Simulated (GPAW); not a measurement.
A run of GPAW 26.7.0 is set up as follows.

Contents of run.py:

```python
import json
import numpy as np
from ase import Atoms
from ase.dft.bandgap import bandgap
from ase.dft.wannier import Wannier
from ase.io import write
from ase.units import GPa
from gpaw import GPAW, PW, setup_paths

setup_paths.insert(0, '.')

atoms = Atoms(['In', 'Sc', 'Sc', 'Sc', 'N'],
              cell=[[4.4482, 0.0, 0.0],
                    [0.0, 4.4482, 0.0],
                    [0.0, 0.0, 4.4482]],
              scaled_positions=[[0.0, 0.0, 0.0],
                                [0.5, 0.0, 0.5],
                                [0.0, 0.5, 0.5],
                                [0.5, 0.5, 0.0],
                                [0.5, 0.5, 0.5]],
              pbc=True)

calc = GPAW(mode=PW(800),
            xc='GGA_X_B88+GGA_C_P86',
            kpts={'size': (6, 6, 6), 'gamma': True},
            occupations={'name': 'fermi-dirac', 'width': 0.05},
            nbands=46,
            convergence={'density': 1e-05, 'energy': 1e-05},
            maxiter=150,
            txt='gpaw.txt')
atoms.calc = calc
energy = atoms.get_potential_energy()
forces = atoms.get_forces()
stress = atoms.get_stress()
calc.write('gs.gpw')
write('result.traj', atoms)
print(f'Energy: {energy:.6f} eV')
print('Forces (eV/A):')
print(forces.round(4))
print('Stress (GPa):', (stress / GPa).round(3))
print('Fermi level:', round(calc.get_fermi_level(), 4), 'eV')
print(f'Gap: {bandgap(calc)[0]:.4f} eV, direct: {bandgap(calc, direct=True)[0]:.4f} eV')

nocc = int(round(calc.get_number_of_electrons() / 2))
full = calc.fixed_density(kpts={'size': (5, 5, 5), 'gamma': True}, symmetry='off', nbands=nocc + 6,
                          convergence={'bands': nocc}, txt='full.txt')
wan, values = None, []
for seed in range(6):  # several starts, since the search can end in a local maximum
    trial = Wannier(nwannier=nocc, calc=full, nbands=nocc, functional='var',
                    initialwannier='random' if seed == 0 else 'random', rng=np.random.RandomState(seed))
    trial.localize(tolerance=1e-6)
    values.append(trial.get_functional_value())
    print(f'start {seed}: functional {values[-1]:.5f}', flush=True)
    if values[-1] == max(values):
        wan = trial
wan.localize(step=0.1, tolerance=1e-8)
wan.translate_all_to_cell((0, 0, 0))
centres, spreads = wan.get_centers(), wan.get_spreads()
for x, s in zip(centres, spreads):
    d = np.linalg.norm(atoms.repeat(3).positions - atoms.cell.sum(0) - x, axis=1)
    print(x.round(4), f'spread {s:.4f} A^2, nearest {atoms[d.argmin() % len(atoms)].symbol} at {d.min():.3f} A')
onsite = wan.get_hopping((0, 0, 0)).diagonal().real
print('On-site energies:', onsite.round(4))
json.dump({'centres': centres.tolist(), 'spreads': spreads.tolist(), 'onsite': onsite.tolist(), 'values': values},
          open('wannier.json', 'w'))
```

Potentials or basis: PAW data sets generated in the run's folder for this functional, pw.

Command:

```bash
$ gpaw-setup -f GGA_X_B88+GGA_C_P86 In N Sc
$ OMP_NUM_THREADS=1 python run.py
```

Problem. Estimate the total Wannier spread.

Solution. 74.60 Å² over 26 functions.

Problem. What does it give for the pressure?

Solution. 1.0 GPa.

Problem. Estimate the band gap on the k mesh.

Solution. None (metal or under the smearing width).

Wannier centres (Å) and spreads (Å²):
| function | x | y | z | spread |
| --- | --- | --- | --- | --- |
| 1 | 2.230 | 4.439 | 2.250 | 1.883 |
| 2 | 4.374 | 0.201 | 0.144 | 2.435 |
| 3 | 0.084 | 0.111 | 4.410 | 2.288 |
| 4 | 2.625 | 1.901 | 2.321 | 3.587 |
| 5 | 4.359 | 2.260 | 2.162 | 3.732 |
| 6 | 4.437 | 4.365 | 4.394 | 2.292 |
| 7 | 2.219 | 2.301 | 4.327 | 1.847 |
| 8 | 0.048 | 4.419 | 3.363 | 4.006 |
| 9 | 4.183 | 2.173 | 2.200 | 3.939 |
| 10 | 2.317 | 2.146 | 4.406 | 1.883 |
| 11 | 2.275 | 0.115 | 2.332 | 1.921 |
| 12 | 3.933 | 0.275 | 4.400 | 3.087 |
| 13 | 0.793 | 0.332 | 0.478 | 3.958 |
| 14 | 4.306 | 3.585 | 0.355 | 3.813 |
| 15 | 2.196 | 0.043 | 2.107 | 1.871 |
| 16 | 2.043 | 2.218 | 1.854 | 3.123 |
| 17 | 2.226 | 4.368 | 2.259 | 1.849 |
| 18 | 0.023 | 4.364 | 4.385 | 2.272 |
| 19 | 1.983 | 1.883 | 2.528 | 3.501 |
| 20 | 4.178 | 2.238 | 2.323 | 3.933 |
| 21 | 2.268 | 2.263 | 0.074 | 1.800 |
| 22 | 2.166 | 2.580 | 2.551 | 3.424 |
| 23 | 4.060 | 2.230 | 2.189 | 4.082 |
| 24 | 4.344 | 2.107 | 2.284 | 3.778 |
| 25 | 4.200 | 4.411 | 0.151 | 2.476 |
| 26 | 2.134 | 2.149 | 0.003 | 1.817 |

Caveat: the Wannier bands cross the Fermi level.

Cost: the GPAW run behind this (5 atoms in its input) took 28 min (wall time) on one thread of Arm Neoverse V1. The host was shared, so the time is rough.
